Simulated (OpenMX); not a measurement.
## TlF under changes of volume

One of the cells (22.583 Å³/atom); the others are scaled copies at fixed shape and fractional positions:

```
Tl F
1.0
    -1.91460    1.91460    3.08027
     1.91460   -1.91460    3.08027
     1.91460    1.91460   -3.08027
Tl F
1 1
Direct
  0.00000 0.00000 0.00000
  0.50000 0.50000 0.00000
```

- Program: OpenMX 3.8.5
- Functional: PBE
- Potentials or basis: OpenMX 2013 PBE set, Tl8.0-s3p2d2f1, F6.0-s2p2d1, fixed grid of 42 × 42 × 36 points
- k mesh: 11 × 11 × 11
- Occupations: fermi-dirac, width 0.05 eV
- Spin: no spin polarisation

```csv
volume (Å³/atom),energy over the lowest point (meV/atom),gap on the mesh (eV)
20.811,?,?
21.254,41.30,2.09
21.697,28.30,2.16
22.583,9.71,2.30
23.025,3.81,2.36
23.468,0.00,2.42
```

Question: What does the run at 20.811 Å³/atom give?

Answer: Energy over the lowest point 57.10 meV/atom; gap on the mesh 2.01 eV.

Worked out: A Birch-Murnaghan fit of order 3 (a polynomial in V^(-2/3)) to the other rows has its minimum at 24.14 Å³/atom, just outside them, with B0 = V·E''(V) = 35 GPa (rough, since the energies scatter) at fixed shape and positions, which overstates the stiffness. It gives 56.97 meV/atom at 20.811 Å³/atom, against the run's 57.10. A straight line through the other rows of the gap, of slope 3.35 eV per unit of ln V, extrapolates to 2.02 eV, against the run's 2.01.

Energies are extrapolated to zero smearing.

Caveats: the basis has few d functions beyond the semicore shells, which can make volumes several per cent too large; spin-orbit coupling is left out, which as a rule narrows the gap of such compounds by several tenths of an eV; an odd mesh through Γ misses points on the zone boundary, where band edges often lie; the basis of atomic orbitals isn't converged, which shifts pressures, moduli and gaps.

Time and hardware: 6 timed runs behind this (PBE single point; inputs of 2 atoms) needed 4 to 5.4 min of wall time each (median 4.7 min), on one thread of Intel Xeon at 2.7 GHz. Launch command: `openmx TlF.dat -nt 1 > TlF.std`. The hosts were shared with other jobs, which can slow a run.
